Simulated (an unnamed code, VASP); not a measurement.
This is a calculation of CuO (Tenorite) for the unnamed code.

input.yaml

```yaml
crystal:
  lattice:
    - [2.2940437287, -1.6763657078, 0.0]
    - [2.2940437287, 1.6763657078, 0.0]
    - [-0.8326750593, 0.0, 4.9546185987]
  atoms:
    - { symbol: Cu, position: [0.5, 0.0, 0.5] }
    - { symbol: Cu, position: [0.0, 0.5, 0.0] }
    - { symbol: O, position: [0.4184, 0.5816, 0.75] }
    - { symbol: O, position: [0.5816, 0.4184, 0.25] }
hamiltonian:
  xc: pbe
  pseudopotentials: { kind: paw }
kpoints:
  mp_grid: { grid: [10, 10, 5] }
scf:
  occupations: { method: fermi_dirac, width: 0.05 }
output:
  forces: true
  stress: true
  eigenvalues: true
```

Potentials or basis: unnamed-code PAW.

Command:

```bash
$ dft run input.yaml --threads 1 --pin off --max-ram 3584MiB --backend cpu --events-out ev --progress --plain --runs-dir out
```

Problem. Translate it to VASP 6.6.1. Potentials there: VASP PAW PBE potentials, release 64 (Cu, O).

Solution. As run (the cutoff follows the program's own potentials):

File INCAR:

```
ALGO = Normal
EDIFF = 1E-7
ENCUT = 520
GGA = PE
ISIF = 2
ISMEAR = -1
LASPH = True
LCHARG = False
LREAL = False
LWAVE = False
NBANDS = 25
NELM = 60
PREC = Accurate
SIGMA = 0.05
```

File KPOINTS:

```
k-points
0
Gamma
  10 10 5
```

POSCAR

```
CuO
1.0
    2.2940437287     -1.6763657078      0.0000000000
    2.2940437287      1.6763657078      0.0000000000
   -0.8326750593      0.0000000000      4.9546185987
Cu O
2 2
Direct
    0.5000000000      0.0000000000      0.5000000000
    0.0000000000      0.5000000000      0.0000000000
    0.4184000000      0.5816000000      0.7500000000
    0.5816000000      0.4184000000      0.2500000000
```

Potentials or basis: VASP PAW PBE potentials, release 64 (Cu, O).

Command:

```bash
$ cat potpaw_PBE.64/Cu/POTCAR potpaw_PBE.64/O/POTCAR > POTCAR
$ mpirun -np 1 vasp_std > vasp.out
```

Both were run:

|  | VASP | unnamed code | unnamed code less VASP |
| --- | --- | --- | --- |
| gap on the k mesh at the Fermi level (eV) | none | none | - |
| pressure (GPa) | 20.0 | 19.1 | -0.85 |
| largest component of the traceless stress (GPa) | 2.99 | 2.89 | -0.105 |
| rms of the force components (eV/Å) | 0.000 | 0.020 | +0.0198 |

Atom by atom the forces differ by 0.021 eV/Å (rms over components). A gap of «none» marks a metal or a gap that the smearing closes. The two sets of potentials don't hold the same shells in valence.

Caveats: the run has no spin polarisation; semilocal functionals often make such compounds metallic where correlation or magnetic order opens a gap, which also shifts bond lengths; the pressure holds a Pulay correction of +0.8 GPa for the finite cutoff (unnamed code).

Run times:

|  | unnamed code | VASP |
| --- | --- | --- |
| wall time | 5.7 s | not given |
| run on | 1 thread | 1 core |
| processor | Intel Xeon at 2.3 GHz | Intel Xeon 6975P-C (Granite Rapids) |
| launch command | `dft run input.yaml --threads 1 --pin off --max-ram 3584MiB --backend cpu --events-out ev --progress --plain --runs-dir out` | `mpirun -np 1 vasp_std > vasp.out` |

Each run was timed once on a host shared with other jobs, which can slow it. A run may also have computed things that aren't shown. The unnamed code was a development build. These times show the scale of the cost.
